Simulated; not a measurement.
## Structure relaxation of Ta5Ge3

These are results of DFT PBE, scalar-relativistic, plane waves, PAW, not measurements. Cutoff 420 eV, Γ-centred k mesh, Gaussian smearing, no spin polarisation in the final step.

The start is a database structure of Ta5Ge3, space group I4/mcm (No. 140).

```
CELL_PARAMETERS angstrom
-3.31742 3.31742 6.00844
3.31742 -3.31742 6.00844
3.31742 3.31742 -6.00844
ATOMIC_POSITIONS crystal
Ta 0.00706 0.18542 0.50000
Ta 0.50706 0.00706 0.82164
Ta 0.18542 0.68542 0.17836
Ta 0.49294 0.99294 0.17836
Ta 0.68542 0.50706 0.50000
Ta 0.99294 0.81458 0.50000
Ta 0.31458 0.49294 0.50000
Ta 0.81458 0.31458 0.82164
Ta 0.50000 0.50000 0.00000
Ta 0.00000 0.00000 0.00000
Ge 0.13592 0.63592 0.77184
Ge 0.63592 0.86408 0.50000
Ge 0.36408 0.13592 0.50000
Ge 0.86408 0.36408 0.22816
Ge 0.75000 0.75000 0.00000
Ge 0.25000 0.25000 0.00000
```

Steps on the 8×8×8 mesh (16 atoms). 4 of 6 steps are shown, and the free energy counts from the last. Trial steps that were taken back and renewals of the plane-wave basis can be among the rows.

```csv
step,ΔF (meV/atom),V (Å³/atom),P (GPa),largest force component (eV/Å)
1,2.9,16.53,3.29,0.071
2,12.4,17.34,-5.83,0.228
3,0.2,16.82,-0.20,0.036
6,0.0,16.80,0.00,0.005
```

A final relaxation ran on a 8×8×8 mesh. The relaxed crystal, I4/mcm (No. 140):

```
Ta Ge
1.0
    -3.33254    3.33254    6.05079
     3.33254   -3.33254    6.05079
     3.33254    3.33254   -6.05079
Ta Ge
10 6
Direct
  0.00606 0.18530 0.50000
  0.50606 0.00606 0.82076
  0.18530 0.68530 0.17924
  0.49394 0.99394 0.17924
  0.68530 0.50606 0.50000
  0.99394 0.81470 0.50000
  0.31470 0.49394 0.50000
  0.81470 0.31470 0.82076
  0.50000 0.50000 0.00000
  0.00000 0.00000 0.00000
  0.13660 0.63660 0.77320
  0.63660 0.86340 0.50000
  0.36340 0.13660 0.50000
  0.86340 0.36340 0.22680
  0.75000 0.75000 0.00000
  0.25000 0.25000 0.00000
```

| Property | Result |
| --- | --- |
| Volume per atom | 16.80 Å³ |
| Density | 13.87 g/cm³ |
| Energy over the elements | -0.37 eV/atom |
| Gap on the 8×8×8 mesh | 0 eV (a metal) |

The zero of energy is the elements' standard structures at the same level; no fitted shifts are applied.

The final run used a 8×8×8 mesh on its 16-atom cell and 0.10 eV smearing. For metals, differences of a few meV/atom aren't resolved. Spin–orbit coupling is left out.

Symmetry constrained the relaxation, so the result can be a saddle point.

Cost: 2 runs of about 18 core-minutes in all, on Intel Xeon Platinum 8259CL (Skylake/Cascade Lake) (shared hosts).